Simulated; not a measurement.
## Ca₂Bi: pressure against volume

Ca₂Bi, I4/mmm, a = 4.783 Å, c = 16.821 Å. The structure is a COD entry; whether it is the stable form wasn't checked. The program: PBEsol, PAW, 420 eV, Γ-centred 10×10×10 mesh on 6 atoms, Gaussian smearing 0.10 eV; no spin polarisation. Shape and atoms are relaxed at each volume; pressure is positive in compression.

```
V (Å³/atom) P (GPa)
     28.220        ?
     29.182     3.76
     30.144     2.32
     31.106     1.08
     32.068     0.00
     33.030    -0.93
     33.992    -1.74
     35.275    -2.64
```

Problem. Take V0 = 32.068 Å³/atom, fit the third-order Birch–Murnaghan form to the other rows, and predict the missing pressure.

Solution. With the Eulerian strain f = ½[(V0/V)^(2/3) − 1] and y = P/[3f(1 + 2f)^(5/2)], the form is the line y = B0 + 1.5 B0 (B0′ − 4) f. Rows (f, y): 0.03244, 33.0; 0.02106, 33.1; 0.01026, 33.4; -0.00976, 33.4; -0.01905, 33.6; -0.03078, 33.5. Means f = 0.0006950, y = 33.333; Σ(Δf)² = 0.003004, ΣΔfΔy = -0.02590; the slope is their ratio. y = 33.34 − 8.624 f GPa, so B0 = 33.3 GPa and B0′ = 4 + 2 × (-8.624)/(3 × 33.34) = 3.83. At V = 28.220, f = 0.04448, y = 32.96 and P = 5.44 GPa. The run gave 5.43 GPa, so the fit is 0.01 GPa too high, a small miss on the scale of the series.

Spin–orbit coupling is left out, which can shift energies with elements as heavy as these.

Wall time of the runs with 6 atoms in the input, where recorded: PBEsol cell relaxation, 2.1 min on one thread of Intel Xeon 6975P-C (Granite Rapids); PBEsol fixed-volume relaxation (7 runs), 3 to 4 min each on one thread of Arm Neoverse V1. Each time covers all that its run computed. The hosts were shared with other jobs. The program was a development build.
